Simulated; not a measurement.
# CrCuSe2: the effect of Hubbard term

CrCuSe2:

```xyz
4
Lattice="1.8380 1.0612 6.4567 -1.8380 1.0612 6.4567 0.0000 -2.1223 6.4567" Properties=species:S:1:pos:R:3 pbc="T T T"
Se    0.0000    0.0000    5.0556
Se    0.0000    0.0000   14.3144
Cu    0.0000    0.0000   16.5807
Cr    0.0000    0.0000    0.0000
```

Alike in all runs:

| Item | Value |
| --- | --- |
| Program | unnamed code |
| Task | band structure |
| Functional | r2SCAN |
| Potentials or basis | built-in PAW |
| Cutoff | 500 eV (not typed: the program's choice for these potentials) |
| k mesh | 9 × 9 × 9 |
| Occupations | fermi-dirac, width 0.05 eV |
| Spin | collinear spin, ferromagnetic start |
| Starting moments | [0.0, 0.0, 0.6, 3.0] μB |
| Path | [["G", "L", "B1"], ["B", "Z", "G", "X"], ["Q", "F", "P1", "Z"], ["L", "P"]] |
| Points for each segment of the path | 14 |
| Hubbard projectors | ortho-atomic (the default) |
| Double counting | fll (the default) |

```csv
Hubbard term,gap on the mesh (eV),pressure (GPa),largest force (eV/Å)
none,0.26,0.9,0.94
"Cr d U = 1 eV, Cu d U = 1 eV",0.20,1.8,0.99
"Cr d U = 2 eV, Cu d U = 2 eV",0.13,2.8,1.02
"Cr d U = 3 eV, Cu d U = 3 eV",none,3.8,1.03
"Cr d U = 4 eV, Cu d U = 4 eV",?,?,?
```

Problem. What does the run with Hubbard term Cr d U = 4 eV, Cu d U = 4 eV give?

Solution. gap on the mesh none; pressure 4.9 GPa; largest force 1.03 eV/Å.

Worked out: A straight line through the other rows of the pressure, of slope 0.97 GPa per eV, extrapolates to 4.8 GPa, against the run's 4.9. A parabola through the other rows of the largest force, of slope -0.02 eV/Å per eV there, extrapolates to 1.02 eV/Å, against the run's 1.03.

Caveats: the magnetic or orbital state may not be the lowest; only a ferromagnetic start was run, and an antiferromagnetic order may lie lower in energy; the PAW data sets come from PBE, with cores solved anew for the run's functional, which leaves a small shift of forces and pressure; the k mesh misses the band edges, so the gap on the mesh is wider than the one along the path (some runs); forces of over 1 eV/Å show positions far from the minimum, so gaps and moduli don't describe the material at rest (some runs).

A gap of «none» marks a metal or a gap under the smearing width.

Wall times with 4 atoms in the input: r2SCAN+U band structure (4 runs), 2.4 to 3.4 min each; r2SCAN band structure, 2.9 min. They ran on 2 threads of Arm Neoverse V2. Launch command: `dft run input.yaml --threads 2 --pin off --max-ram 5632MiB --backend cpu --events-out ev --progress --plain --runs-dir out`. This isn't a like-for-like benchmark. The hosts were shared, so the times are rough. The program was a development build.
